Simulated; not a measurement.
# CaNi2 (Fd-3m): a series of runs

The runs below take CaNi2 through single point, equation of state, with PBEsol+D3(BJ).

Everything below comes from runs of the program. Logs are shortened: lines on timing, memory, paths and dates and some standing lists are left out, and cuts for length are marked.

**1. The structure**

Symmetry: Fd-3m, No. 227, cubic system. Conventional cell: a = 7.125 Å, b = 7.125 Å, c = 7.125 Å, α = 90.00°, β = 90.00°, γ = 90.00°. Ni (site symmetry -3m) is surrounded by 6 Ni at 2.52 Å. Ca (site symmetry -43m) has 12 Ni at 2.95 Å and 4 Ca at 3.09 Å as nearest neighbours.

The cell is a database's computed one.

**2. Single point, PBEsol+D3(BJ), collinear spin, ferromagnetic start, 14.17 Å³/atom (volume scaled by 0.94)**

Contents of input.yaml:

```yaml
crystal:
  lattice:
    - [0.0, 3.4899370337, 3.4899370337]
    - [3.4899370337, 0.0, 3.4899370337]
    - [3.4899370337, 3.4899370337, 0.0]
  atoms:
    - { symbol: Ni, position: [0.125, 0.125, 0.625], spin: 1.0 }
    - { symbol: Ni, position: [0.125, 0.625, 0.125], spin: 1.0 }
    - { symbol: Ni, position: [0.625, 0.125, 0.125], spin: 1.0 }
    - { symbol: Ni, position: [0.125, 0.125, 0.125], spin: 1.0 }
    - { symbol: Ca, position: [0.75, 0.75, 0.75] }
    - { symbol: Ca, position: [0.5, 0.5, 0.5] }
hamiltonian:
  xc: pbesol
  pseudopotentials: { kind: paw }
  dispersion: d3bj
magnetization:
  spin_polarized: true
kpoints:
  mp_grid: { grid: [7, 7, 7] }
scf:
  occupations: { method: fermi_dirac, width: 0.05 }
output:
  forces: true
  stress: true
  eigenvalues: true
```

Potentials or basis: built-in PAW.

Launch:

```sh
$ dft run input.yaml --threads 2 --pin off --max-ram 5120MiB --backend cpu --events-out ev --progress --plain --runs-dir out
```

Output:

```text
Warning: RAYON_NUM_THREADS=2 ignored (pool sized by the plan → 2); use --threads N
Engine: dft, x86_64-unknown-linux-gnu
Pseudopotentials: kind: paw
Pseudopotential: Ni, paw, valence charge 18, recommended cutoff 420 eV (normal), Ni.paw
Pseudopotential: Ca, paw, valence charge 10, recommended cutoff 420 eV (normal), Ca.paw
Functional definition: PBEsol
  exchange = pbesol_x
  correlation = pbesol_c
Crystal: 6 atoms, lattice volume = 85.012 Å³
Basis set: ecut = 420 eV, 1687 PW (Γ), exchange–correlation on 72×72×72 points (8 copies of the dense FFT grid, shifted against one another)
Bands: 58, of which v1, the nominal top of the filled ones, is band 46 counted from 1 (45 counted from 0)
Symmetry: 48 space group operations
Space group: Fd-3m (ITA 227), of the structure as read, at distance tolerance 4.4e-5 Å
Magnetic group: BNS 227.128 (UNI 1630), of the structure as read, at distance tolerance 4.4e-5 Å
k-points: 20 of 343
Non-local potential: Ni, projectors of the file, l = 0: 3, l = 1: 2, l = 2: 3, l = 3: 1
Non-local potential: Ca, projectors of the file, l = 0: 3, l = 1: 2, l = 2: 2
PAW form: soft (Blöchl's): semilocal exchange-correlation on the pseudo side does not see the compensation charge
PAW frozen core: Ni, regenerated for the run's functional, and the local potential with it (the file was generated under x = pbe(κ = 0.804, μ = 0.2195149727645171), c = pbe(β = 0.06672455060314922))
PAW frozen core: Ca, regenerated for the run's functional, and the local potential with it (the file was generated under x = pbe(κ = 0.804, μ = 0.2195149727645171), c = pbe(β = 0.06672455060314922))
PAW one-centre angular grid: Ni, 590 points (default); XC on 64 Gauss nodes
PAW one-centre angular grid: Ca, 110 points (default); XC on 64 Gauss nodes
Initial density: superposition of atomic densities (chi_scale 0.1, normalization cell, long waves kept (reshape's long-wave potential 0.00 eV rms))
Starting moments: Σ|m| = 4 μB on 4 of 6 sites
Initial wavefunctions: pseudopotential atomic-orbital guess
Functional: x = pbesol(κ = 0.804, μ = 0.12345679012345678), c = pbesol(β = 0.046)
SCF iter   1: F=—  HF=-26816.549480 eV  |F-HF|=—  |Δ(HF+E_count)|=         —  Δρ=1.56e-1 (↑1.56e-1 ↓8.57e-2)  dr2=3.88e1  dr2_m=1.17e0  M=1.982 μB ∫|m|=2.508 μB  β_m=0.30  ethr=3.10e-3  ⟨swp⟩=8.7  Hψ=10349  notcnv=0  defer=4
Mixer restart at iter 1: flushing history
preconditioner: auto → Kerker (q_TF=auto, 2.764 Å⁻¹)  [metal: Δε(μ)=0.003 eV  Ē_g=9.261 eV  σ=0.050 eV  W_gap=0.01  n_scr=26 (ndim 8)  ℏωp=30.1 eV  f_vac=0.000  D(μ)=6.54/eV (n_scr^D=64)]
spin=Collinear: Kerker preconditioning applied to the charge; magnetization (m = ρ↑ − ρ↓) channel mixes plain (no charge-response kernel on spin).
SCF iter   2: F=—  HF=-26805.855928 eV  |F-HF|=—  |Δ(HF+E_count)|=    1.07e1  Δρ=6.46e-2 (↑2.99e-2 ↓6.46e-2)  dr2=7.76e-1  dr2_m=1.48e0  M=1.421 μB ∫|m|=1.791 μB  β_m=0.29  ethr=3.10e-3  ⟨swp⟩=3.5  Hψ=5137  notcnv=0  defer=142
SCF iter   3: F=—  HF=-26807.238156 eV  |F-HF|=—  |Δ(HF+E_count)|=    1.38e0  Δρ=4.86e-2 (↑3.23e-2 ↓4.86e-2)  dr2=2.48e-1  dr2_m=1.18e0  M=1.212 μB ∫|m|=1.552 μB  β_m=0.33  ethr=8.44e-4  ⟨swp⟩=2.2  Hψ=3991  notcnv=0  defer=152
SCF iter   4: F=—  HF=-26809.426577 eV  |F-HF|=—  |Δ(HF+E_count)|=    2.19e0  Δρ=5.15e-2 (↑1.13e-2 ↓5.15e-2)  dr2=1.01e0  dr2_m=6.98e-1  M=0.714 μB ∫|m|=0.982 μB  β_m=0.55  ethr=2.70e-4  ⟨swp⟩=2.5  Hψ=3668  notcnv=0  defer=152
SCF iter   5: F=—  HF=-26811.092363 eV  |F-HF|=—  |Δ(HF+E_count)|=    1.67e0  Δρ=1.82e-2 (↑1.82e-2 ↓4.70e-3)  dr2=1.88e-1  dr2_m=4.75e-2  M=0.226 μB ∫|m|=0.346 μB  β_m=0.85  ethr=2.70e-4  ⟨swp⟩=4.0  Hψ=5165  notcnv=0  defer=152
SCF iter   6: F=—  HF=-26811.034116 eV  |F-HF|=—  |Δ(HF+E_count)|=   5.82e-2  Δρ=5.91e-3 (↑5.91e-3 ↓2.71e-3)  dr2=3.30e-2  dr2_m=2.63e-3  M=0.054 μB ∫|m|=0.101 μB  β_m=0.93  ethr=2.04e-4  ⟨swp⟩=2.0  Hψ=2973  notcnv=0  defer=158
SCF iter   7: F=—  HF=-26811.032809 eV  |F-HF|=—  |Δ(HF+E_count)|=   1.31e-3  Δρ=1.12e-3 (↑1.12e-3 ↓8.40e-4)  dr2=2.71e-3  dr2_m=5.97e-5  M=0.012 μB ∫|m|=0.023 μB  β_m=0.96  ethr=3.59e-5  ⟨swp⟩=2.3  Hψ=3462  notcnv=0  defer=158
SCF iter   8: F=—  HF=-26811.033848 eV  |F-HF|=—  |Δ(HF+E_count)|=   1.04e-3  Δρ=7.43e-4 (↑7.43e-4 ↓6.97e-4)  dr2=1.60e-3  dr2_m=4.01e-6  M=0.002 μB ∫|m|=0.006 μB  β_m=0.98  ethr=2.94e-6  ⟨swp⟩=1.6  Hψ=2532  notcnv=0  defer=158
SCF iter   9: F=—  HF=-26811.033979 eV  |F-HF|=—  |Δ(HF+E_count)|=   1.32e-4  Δρ=4.64e-4 (↑3.22e-4 ↓4.64e-4)  dr2=4.62e-4  dr2_m=5.07e-6  M=-0.002 μB ∫|m|=0.002 μB  β_m=0.99  ethr=1.74e-6  ⟨swp⟩=1.4  Hψ=2381  notcnv=0  defer=158
SCF iter  10: F=—  HF=-26811.033972 eV  |F-HF|=—  |Δ(HF+E_count)|=   7.17e-6  Δρ=6.66e-5 (↑6.66e-5 ↓2.42e-5)  dr2=4.36e-6  dr2_m=5.15e-7  M=-0.001 μB ∫|m|=0.001 μB  β_m=1.00  ethr=5.03e-7  ⟨swp⟩=2.0  Hψ=3039  notcnv=0  defer=158
SCF iter  11: F=—  HF=-26811.033971 eV  |F-HF|=—  |Δ(HF+E_count)|=   5.46e-7  Δρ=2.55e-5 (↑2.49e-5 ↓2.55e-5)  dr2=1.75e-6  dr2_m=6.89e-10  M=0.000 μB ∫|m|=0.000 μB  β_m=0.95  ethr=4.74e-9  ⟨swp⟩=1.9  Hψ=2981  notcnv=0  defer=158
SCF iter  12: F=—  HF=-26811.033971 eV  |F-HF|=—  |Δ(HF+E_count)|=   7.21e-9  Δρ=7.24e-6 (↑7.24e-6 ↓4.13e-6)  dr2=7.85e-8  dr2_m=2.16e-9  M=0.000 μB ∫|m|=0.000 μB  β_m=0.98  ethr=1.90e-9  ⟨swp⟩=2.0  Hψ=3127  notcnv=0  defer=158
SCF iter  13: F=—  HF=-26811.033971 eV  |F-HF|=—  |Δ(HF+E_count)|=   2.36e-9  Δρ=2.16e-6 (↑2.16e-6 ↓1.26e-6)  dr2=7.68e-9  dr2_m=1.64e-10  M=0.000 μB ∫|m|=0.000 μB  β_m=0.99  ethr=8.54e-11  ⟨swp⟩=2.0  Hψ=3346  notcnv=0  defer=158
SCF iter  14: F=-26811.033971 eV  HF=-26811.033971 eV  |F-HF|=2.55e-11  |Δ(HF+E_count)|=  1.09e-11  Δρ=1.09e-7 (↑1.09e-7 ↓1.08e-7)  dr2=2.85e-11  dr2_m=2.36e-14  M=0.000 μB ∫|m|=0.000 μB  ethr=8.35e-12  ⟨swp⟩=8.0  Hψ=8672  notcnv=0
SCF 1 converged in 14 iterations: F = -26811.033971 eV  dr2 = 2.85e-11
WARN: the starting moments were not kept: the SCF closed with an absolute magnetisation of 5.6e-7 μB, where they sum to 4 μB in size (4 sites). That is at most 0.1 of that sum. Measured as dr2_m measures the in/out step, that magnetisation stands 9.6e-14 eV from none, at or under the dr2_threshold of 1.0e-7 eV: it is no larger than a step whose dr2_m would equal this threshold. The system may hold no moment; this SCF shows only that its start led to no more than that. To try another start: raise the starting moments (crystal.atoms[].spin, magnetization.per_species, magnetization.initial_magnetization, or on a non-collinear deck that types none of these the spinor_matrix: blocks that start its atoms; where the total moment is fixed, keep their sum and leave initial_magnetization as it is; typed ones take the place of any that the run laid by itself, positive ones on a crystal's lanthanoids without a Hubbard term where scf.initial_density.shell_occupations: [] is typed) or, if the notice of its spin-set hold's release reads "site moments contracting" or "site moments show no strong build", lengthen the hold (scf.mixing.spin_hold: { on: { confirm: 4 } }). Each may lead to a state that holds a moment. A second SCF, from the converged charge density, with the starting moments and any scf.initial_density.shell_occupations laid on it anew, would have followed, and was not run: the deck does not ask for one (magnetization.retry_lost_moments is false, the default). To let it run, set magnetization.retry_lost_moments: true and run the deck again, where that key's refused combinations let it; where memory then withholds it, that run's warning says so.
SCF converged after 14 iterations
Magnetization: 0.0000 μB (46.0000 up, 46.0000 down)
Absolute magnetization: 0.0000 μB (∫|ρ↑−ρ↓|, with the PAW one-centre terms)
Spin contamination: 0.0000 ħ² per cell (⟨S²⟩ above its minimum at these occupations)
Per-site moments (μB) at R_I (Å): [(6.072092456692096e-8, 1.0179502337578754), (6.072092451829212e-8, 1.0179502337578754), (6.072092434593786e-8, 1.0179502337578754), (6.072092457734194e-8, 1.0179502337578754), (-2.362787570810014e-8, 1.193652454783471), (-2.362787517081417e-8, 1.193652454783471)]
Free energy (F): -26811.033971 eV
Harris-Foulkes:  -26811.033971 eV  (|F-HF|=2.55e-11)
Internal energy: -26810.986533 eV  (E = F + TS)
E sigma→0 (E₀):  -26811.010252 eV
Entropy (-TS):   -0.047438 eV (-7.906 meV/atom)
Fermi energy:    14.498466 eV
--- Per-component energies (eV) ---
  E_band       = -1502.379481
  E_kinetic    = 1705.015509
  E_local      = -18066.229073  (includes V_loc(G=0)·N_el)
  E_nonlocal   = 2679.963260
  E_hartree    = 7598.837751
  E_xc         = -613.451351
  E_vxc        = -783.206085  (∫ρ·V_xc dr)
  E_paw        = -8059.547222  (= ΣΔE_a)
  E_vpaw       = -2235.601045  (= ΣTr[D̂ρ^β])
  E_aug_tail   = 0.001842  (compensation charges beyond the density's cutoff)
  E_ewald      = -12053.978959
  E_disp       = -2.625035  (pairwise vdW)
  E_core_change = 1.026744  (= ΣΔE_core)
  E_smearing   = -0.047438  (= −TS)
  E_closure    = 0.000000  (closes the sum)
  Σ components = -26811.033971   (vs F -26811.033971, Δ=0.00e0)
--- Forces (eV/Å), atoms counted from 1 ---
  atom   1  Ni     0.00000000    -0.00000000    -0.00000000
  atom   2  Ni     0.00000000    -0.00000000     0.00000000
  atom   3  Ni     0.00000000    -0.00000000     0.00000000
  atom   4  Ni     0.00000000     0.00000000     0.00000000
  atom   5  Ca     0.00000000     0.00000000     0.00000000
  atom   6  Ca     0.00000000     0.00000000    -0.00000000
  max |Σ_I F_I| component: 9.25e-18 eV/Å
--- Stress (GPa, compression-positive) ---
       -0.789443      -0.000000      -0.000000
       -0.000000      -0.789443       0.000000
       -0.000000      -0.000000      -0.789443
  P = ⅓ Tr σ = -0.7894 GPa (-7.894 kbar)
--- Band table (eV; the first three rows and the last of 40) ---
  k-point 0 ↑: bands = ["-88.0961", "-88.0703", "-88.0703", "-88.0703", "-48.8509", "-48.7011", "-48.7011", "-48.7011", "-48.6069", "-48.6069", "-48.5699", "-48.5699", "-48.5699", "-48.5363", "-48.5363", "-48.5363", "-25.4122", "-25.1900", "-6.7554", "-6.7554", "-6.7554", "-6.3384", "-6.3384", "-6.3384", "7.2164", "10.7632", "11.1186", "11.1186", "11.1186", "12.0306", "12.0306", "12.0738", "12.0738", "12.0738", "13.6283", "13.6283", "13.6283", "13.6824", "13.6824", "13.6824", "13.7296", "13.7296", "14.6655", "14.6655", "14.6655", "14.8642", "14.8642", "15.0844", "15.0844", "15.0844", "15.3081", "17.3681", "17.3681", "17.3681", "20.9940", "20.9940", "22.6058", "22.6058"]
[... 3 lines left out ...]
```

It took 45 s on 2 threads of Intel Xeon at 2.50GHz (Skylake/Cascade Lake), shared host; peak memory 0.56 GiB.

Results:

- Free energy: -26811.0340 eV
- Pressure: -0.8 GPa
- Band gap on the k mesh: none (metal or under the smearing width)
- Net moment: 0.00 μB per cell
- Absolute moment: 0.00 μB per cell

Caveat: pairwise dispersion overbinds metals, which lowers pressure and volume; the PAW data sets come from PBE, with cores solved anew for the run's functional, which leaves a small shift of forces and pressure; the starting moments weren't kept.

**3. Single point, PBEsol+D3(BJ), collinear spin, ferromagnetic start, 14.47 Å³/atom (volume scaled by 0.96)**

input.yaml: that of step 2 with these lines changed.

```diff
@@ -2,5 +2,5 @@
   lattice:
-    - [0.0, 3.4899370337, 3.4899370337]
-    - [3.4899370337, 0.0, 3.4899370337]
-    - [3.4899370337, 3.4899370337, 0.0]
+    - [0.0, 3.5145148648, 3.5145148648]
+    - [3.5145148648, 0.0, 3.5145148648]
+    - [3.5145148648, 3.5145148648, 0.0]
   atoms:
@@ -26 +26,5 @@
   eigenvalues: true
+  write_density: true
+  write_potential: true
+  elf: true
+  volumetric_format: npy
```

Potentials or basis: built-in PAW.

Launch:

```sh
$ dft run input.yaml --threads 2 --pin off --max-ram 5120MiB --backend cpu --events-out ev --progress --plain --runs-dir out
```

Wall time 45 s (2 threads of Intel Xeon at 2.50GHz (Skylake/Cascade Lake), shared host); peak memory 0.56 GiB.

Results (log left out):

| Item | Value |
| --- | --- |
| Free energy | -26811.0120 eV |
| Pressure | -3.1 GPa |
| Band gap on the k mesh | none (metal or under the smearing width) |
| Net moment | 0.00 μB per cell |
| Absolute moment | 0.00 μB per cell |

Caveat: pairwise dispersion overbinds metals, which lowers pressure and volume; the PAW data sets come from PBE, with cores solved anew for the run's functional, which leaves a small shift of forces and pressure; the starting moments weren't kept.

**4. Single point, PBEsol+D3(BJ), collinear spin, ferromagnetic start, 14.77 Å³/atom (volume scaled by 0.98)**

input.yaml: that of step 3 with these lines changed.

```diff
@@ -2,5 +2,5 @@
   lattice:
-    - [0.0, 3.5145148648, 3.5145148648]
-    - [3.5145148648, 0.0, 3.5145148648]
-    - [3.5145148648, 3.5145148648, 0.0]
+    - [0.0, 3.5387536643, 3.5387536643]
+    - [3.5387536643, 0.0, 3.5387536643]
+    - [3.5387536643, 3.5387536643, 0.0]
   atoms:
@@ -26,5 +26 @@
   eigenvalues: true
-  write_density: true
-  write_potential: true
-  elf: true
-  volumetric_format: npy
```

Launch:

```sh
$ dft run input.yaml --threads 2 --pin off --max-ram 5120MiB --backend cpu --events-out ev --progress --plain --runs-dir out
```

Wall time 41 s (2 threads of Intel Xeon at 2.50GHz (Skylake/Cascade Lake), shared host); peak memory 0.55 GiB.

The run converged. Its results:

| Item | Value |
| --- | --- |
| Free energy | -26810.9657 eV |
| Pressure | -5.1 GPa |
| Band gap on the k mesh | none (metal or under the smearing width) |
| Net moment | 0.00 μB per cell |
| Absolute moment | 0.00 μB per cell |

Caveat: pairwise dispersion overbinds metals, which lowers pressure and volume; the PAW data sets come from PBE, with cores solved anew for the run's functional, which leaves a small shift of forces and pressure; the starting moments weren't kept.

**5. Single point, PBEsol+D3(BJ), collinear spin, ferromagnetic start, 15.07 Å³/atom**

input.yaml: that of step 4 with these lines changed.

```diff
@@ -2,5 +2,5 @@
   lattice:
-    - [0.0, 3.5387536643, 3.5387536643]
-    - [3.5387536643, 0.0, 3.5387536643]
-    - [3.5387536643, 3.5387536643, 0.0]
+    - [0.0, 3.5626648874, 3.5626648874]
+    - [3.5626648874, 0.0, 3.5626648874]
+    - [3.5626648874, 3.5626648874, 0.0]
   atoms:
```

Launch:

```sh
$ dft run input.yaml --threads 2 --pin off --max-ram 5120MiB --backend cpu --events-out ev --progress --plain --runs-dir out
```

Run time: 40 s. Hardware: 2 threads of Intel Xeon at 2.50GHz (Skylake/Cascade Lake), shared host; peak memory 0.56 GiB.

Results (log left out):

```yaml
Free_energy: -26810.8979 eV
Pressure: -6.9 GPa
Band_gap_on_the_k_mesh: none (metal or under the smearing width)
Net_moment: 0.00 μB per cell
Absolute_moment: 0.00 μB per cell
```

Caveat: pairwise dispersion overbinds metals, which lowers pressure and volume; the PAW data sets come from PBE, with cores solved anew for the run's functional, which leaves a small shift of forces and pressure; the starting moments weren't kept.

**6. Single point, PBEsol+D3(BJ), collinear spin, ferromagnetic start, 15.37 Å³/atom (volume scaled by 1.02)**

input.yaml: that of step 5 with these lines changed.

```diff
@@ -2,5 +2,5 @@
   lattice:
-    - [0.0, 3.5626648874, 3.5626648874]
-    - [3.5626648874, 0.0, 3.5626648874]
-    - [3.5626648874, 3.5626648874, 0.0]
+    - [0.0, 3.5862593822, 3.5862593822]
+    - [3.5862593822, 0.0, 3.5862593822]
+    - [3.5862593822, 3.5862593822, 0.0]
   atoms:
```

Potentials or basis: built-in PAW.

Launch:

```sh
$ dft run input.yaml --threads 2 --pin off --max-ram 5120MiB --backend cpu --events-out ev --progress --plain --runs-dir out
```

Wall time 39 s (2 threads of Intel Xeon at 2.50GHz (Skylake/Cascade Lake), shared host); peak memory 0.56 GiB.

It converged, with:

* Free energy: -26810.8109 eV
* Pressure: -8.5 GPa
* Band gap on the k mesh: none (metal or under the smearing width)
* Net moment: 0.00 μB per cell
* Absolute moment: 0.00 μB per cell

Caveat: pairwise dispersion overbinds metals, which lowers pressure and volume; the PAW data sets come from PBE, with cores solved anew for the run's functional, which leaves a small shift of forces and pressure; the starting moments weren't kept.

**7. Single point, PBEsol+D3(BJ), collinear spin, ferromagnetic start, 15.68 Å³/atom (volume scaled by 1.04)**

input.yaml: that of step 6 with these lines changed.

```diff
@@ -2,5 +2,5 @@
   lattice:
-    - [0.0, 3.5862593822, 3.5862593822]
-    - [3.5862593822, 0.0, 3.5862593822]
-    - [3.5862593822, 3.5862593822, 0.0]
+    - [0.0, 3.6095474333, 3.6095474333]
+    - [3.6095474333, 0.0, 3.6095474333]
+    - [3.6095474333, 3.6095474333, 0.0]
   atoms:
```

Launch:

```sh
$ dft run input.yaml --threads 2 --pin off --max-ram 5120MiB --backend cpu --events-out ev --progress --plain --runs-dir out
```

Wall time 39 s (2 threads of Intel Xeon at 2.50GHz (Skylake/Cascade Lake), shared host); peak memory 0.56 GiB.

Results (log left out):

```yaml
Free_energy: -26810.7069 eV
Pressure: -9.9 GPa
Band_gap_on_the_k_mesh: none (metal or under the smearing width)
Net_moment: 0.00 μB per cell
Absolute_moment: 0.00 μB per cell
```

Caveat: pairwise dispersion overbinds metals, which lowers pressure and volume; the PAW data sets come from PBE, with cores solved anew for the run's functional, which leaves a small shift of forces and pressure; the starting moments weren't kept.

**8. Single point, PBEsol+D3(BJ), collinear spin, ferromagnetic start, 15.98 Å³/atom (volume scaled by 1.06)**

input.yaml: that of step 7 with these lines changed.

```diff
@@ -2,5 +2,5 @@
   lattice:
-    - [0.0, 3.6095474333, 3.6095474333]
-    - [3.6095474333, 0.0, 3.6095474333]
-    - [3.6095474333, 3.6095474333, 0.0]
+    - [0.0, 3.6325388012, 3.6325388012]
+    - [3.6325388012, 0.0, 3.6325388012]
+    - [3.6325388012, 3.6325388012, 0.0]
   atoms:
@@ -26 +26,5 @@
   eigenvalues: true
+  write_density: true
+  write_potential: true
+  elf: true
+  volumetric_format: npy
```

Launch:

```sh
$ dft run input.yaml --threads 2 --pin off --max-ram 5120MiB --backend cpu --events-out ev --progress --plain --runs-dir out
```

Run time: 46 s. Hardware: 2 threads of Intel Xeon at 2.50GHz (Skylake/Cascade Lake), shared host; peak memory 0.56 GiB.

Results (log left out):

```
Free energy            : -26810.5876 eV
Pressure               : -11.2 GPa
Band gap on the k mesh : none (metal or under the smearing width)
Net moment             : 0.00 μB per cell
Absolute moment        : 0.00 μB per cell
```

Caveat: pairwise dispersion overbinds metals, which lowers pressure and volume; the PAW data sets come from PBE, with cores solved anew for the run's functional, which leaves a small shift of forces and pressure; the starting moments weren't kept.

**9. Equation of state, PBEsol+D3(BJ), collinear spin, ferromagnetic start**

Potentials or basis: built-in PAW.

No new run: the results of the series are fitted here.

What came out:

| Item | Value |
| --- | --- |
| Equilibrium volume | 14.07 Å³/atom (rough: see the caveat) |
| Bulk modulus | 117 GPa (rough) |

Energy against volume, from the lowest point:
```csv
volume (Å³/atom),energy (meV/atom)
14.169,0.00
14.470,3.67
14.772,11.37
15.073,22.67
15.375,37.17
15.676,54.52
15.978,74.39
```

Caveat: the minimum lies near or beyond the end of the volumes run.
